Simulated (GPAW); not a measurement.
Runs of GPAW 26.7.0 on CdSe. The structure is cubic, space group Fm-3m (No. 225). Conventional cell: a = 5.748 Å, b = 5.748 Å, c = 5.748 Å, α = 90.00°, β = 90.00°, γ = 90.00°. Around Cd (site symmetry m-3m) lie 6 Se at 2.87 Å. Around Se (site symmetry m-3m) lie 6 Cd at 2.87 Å. Measurements of this composition are mostly on another form, of space group No. 186.

```tsv
level	exact-exchange share	gap on the mesh (eV)
PBEh(alpha)	0.1	(b)
PBEh(alpha)	0.5	3.74
PBE0	0.25	1.90
PBEh(alpha)	0.35	2.62
PBEh(alpha)	0.2	(a)
```

Alike in all rows: task single point; potentials or basis GPAW PAW data sets (gpaw-data 1.2.1), pw; no spin polarisation; cell as given; k mesh 3 × 3 × 3; cutoff (eV) 450; smearing fermi-dirac 0.05 eV; the mesh is coarse, so values aren't converged.

Problem. Fill in the values left out.

Solution. (a) 1.55; (b) 0.86.

Caveats: all runs use coarse meshes; exact exchange converges slowly with the k mesh, and this mesh is small; an odd mesh through Γ misses points on the zone boundary, where band edges often lie.

A k mesh can miss the band edges, and the runs leave out spin-orbit coupling on Cd, Se.

Runs at the PBE level aren't shown here.

Wall times with 2 atoms in the input: PBE0 single point, 61 s; PBEh(alpha) single point (4 runs), 63 to 71 s each. They ran on 4 MPI ranks of Arm Neoverse V2. This isn't a like-for-like benchmark. The hosts were shared with other jobs.
